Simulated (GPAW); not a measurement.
Here is a GPAW 26.7.0 calculation.

The input run.py:

```python
import numpy as np
from ase import Atoms
from ase.dft.bandgap import bandgap
from ase.io import write
from gpaw import GPAW, PW
from gpaw.response.df import DielectricFunction

atoms = Atoms(['Ga', 'Ga', 'P', 'P'],
              cell=[[3.867161473, 0.0, 0.0],
                    [-1.9335807365, 3.3490600762, 0.0],
                    [0.0, 0.0, 6.3748739041]],
              scaled_positions=[[0.3333333333, 0.6666666667, 0.00005449],
                                [0.6666666667, 0.3333333333, 0.50005449],
                                [0.3333333333, 0.6666666667, 0.37394551],
                                [0.6666666667, 0.3333333333, 0.87394551]],
              pbc=True)

calc = GPAW(mode=PW(500),
            xc='LDA',
            kpts={'size': (7, 7, 4), 'gamma': True},
            occupations={'name': 'fermi-dirac', 'width': 0.001},
            nbands=18,
            convergence={'density': 1e-06},
            maxiter=150,
            txt='gpaw.txt')
atoms.calc = calc
energy = atoms.get_potential_energy()
calc.write('gs.gpw')
write('result.traj', atoms)
print(f'Energy: {energy:.6f} eV')
print('Fermi level:', round(calc.get_fermi_level(), 4), 'eV')
print(f'Gap: {bandgap(calc)[0]:.4f} eV, direct: {bandgap(calc, direct=True)[0]:.4f} eV')

for size in [(10, 10, 5)]:
    name = 'x'.join(str(n) for n in size)
    dense = calc.fixed_density(kpts={'size': size, 'gamma': True},
                               nbands=54, convergence={'bands': 48, 'eigenstates': 1e-7},
                               update_fermi_level=True, txt=f'dense-{name}.txt')
    dense.write(f'{name}.gpw', mode='all')
    df = DielectricFunction(f'{name}.gpw', frequencies=np.array([0.0]), hilbert=False, eta=0.001,
                            ecut=80, nbands=48, intraband=False, txt=f'df-{name}.txt')
    for xc in ['RPA']:
        for direction in ['x', 'y', 'z', [0, 1, 1], [1, 0, 1], [1, 1, 0]]:
            e0, e = df.get_macroscopic_dielectric_constant(xc=xc, direction=direction)
            print(f'{name} {xc} {direction}: {e0:.4f} without, {e:.4f} with local fields')
```

Potentials or basis: the program's PAW data sets (release 1.2.1) made for this functional, pw.

Run with:

```bash
$ OMP_NUM_THREADS=1 python run.py
```

Q: Predict the electronic dielectric tensor (diagonal).

A: 10.02, 10.02, 10.27.

Q: Estimate the band gap on the k mesh.

A: 1.19 eV, direct.

Electronic dielectric tensor:
```
10.02  0.00  0.00
 0.00 10.02  0.00
 0.00  0.00 10.27
```

Caveat: the long-wavelength limit can be off by a per cent or two; an odd mesh through Γ misses points on the zone boundary, where band edges often lie.

Run time: the GPAW run behind this (4 atoms in its input) took 2.2 min of wall time on one thread of Arm Neoverse V2. The host was shared, so the time is rough.
